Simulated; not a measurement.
This script drives the program, Python API.

`lihg3_lattice.py`
```python
'''How the lattice of LiHg3 depends on the functional.'''

import argparse

import dft as az
import numpy as np

parser = argparse.ArgumentParser(description='How the lattice of LiHg3 depends on the functional.')
parser.add_argument('--kmesh', type=int, nargs=3, default=[5, 5, 5], help='k-point sampling')
parser.add_argument('--occupations', default='cold', help='how the bands are filled')
args = parser.parse_args()

def edges_and_angles(cell):
    cell = np.asarray(cell)
    a, b, c = np.linalg.norm(cell, axis=1)
    cosines = cell[1] @ cell[2] / (b * c), cell[0] @ cell[2] / (a * c), cell[0] @ cell[1] / (a * b)
    return (a, b, c, *np.degrees(np.arccos(cosines)))


def main() -> None:
    system = (
        az.Lattice.from_parameters(4.427296, 4.427296, 4.427296, alpha=90.0, beta=90.0, gamma=90.0)
        .atom('Li', (0.0, 0.0, 0.0))
        .atom('Hg', (0.0, 0.5, 0.5))
        .atom('Hg', (0.5, 0.0, 0.5))
        .atom('Hg', (0.5, 0.5, 0.0))
    )

    job = (
        system.calculation()
        .kpoints(*args.kmesh)
        .occupations(args.occupations)
        .relax(cell=True)
    )

    levels = [('pbesol', 'd3bj'), ('lda', 'none'), ('pbesol', 'none')]
    print('level            a       b       c    alpha   beta  gamma  V/atom  steps')
    for name, dispersion in levels:
        seen = []
        run = job.functional(name, dispersion=dispersion).session().plan()
        done = run.execute(on_event=lambda e: seen.append(e) if e['event'] == 'relax_step' else None)
        cell = done.lattice.cell_ang
        label = name if dispersion == 'none' else f'{name}+{dispersion}'
        print('{:13s} {:7.4f} {:7.4f} {:7.4f} {:6.2f} {:6.2f} {:6.2f}'.format(label, *edges_and_angles(cell)), f'{abs(np.linalg.det(cell)) / len(done.lattice.sites):7.3f} {len(seen):5d}')


if __name__ == '__main__':
    main()
```

It is started by `python lihg3_lattice.py`. How long does it take on 1 thread of Arm Neoverse V1, with other jobs on the host, and how much memory does it need?

It took about 23 s, with a peak of 0.42 GiB, for 3 runs of the engine.

```console
$ python lihg3_lattice.py
level            a       b       c    alpha   beta  gamma  V/atom  steps
DeckWarning: basis.ecutwfc = 420 eV, auto-derived from the records' recommended cutoffs: set by Li (normal level)
pbesol+d3bj    4.2504  4.2504  4.2504  90.00  90.00  90.00  19.197     5
lda            4.2644  4.2644  4.2644  90.00  90.00  90.00  19.387     6
pbesol         4.3306  4.3306  4.3306  90.00  90.00  90.00  20.304     5
```
(Warnings from the package without file and line.)

From smallest to largest: PBEsol+D3BJ (19.20 Å³ an atom, -11.5 % against the start), LDA (19.39 Å³ an atom, -10.6 % against the start) and PBEsol (20.30 Å³ an atom, -6.4 % against the start). The spread is 5.8 % in volume.

Forces vanish by symmetry, so the ions can't move, and the end may be a saddle. Dispersion corrections can be off by several per cent in the lattices of metals, and by several GPa in the pressure at a fixed cell. The mesh is modest for a metal, so energies can be off by several to tens of meV an atom and pressures by half a GPa or more; differences at equal mesh fare better. Spin-orbit coupling, which matters for elements this heavy, is left out. This cell is a computed structure, which may not be the phase found in nature.
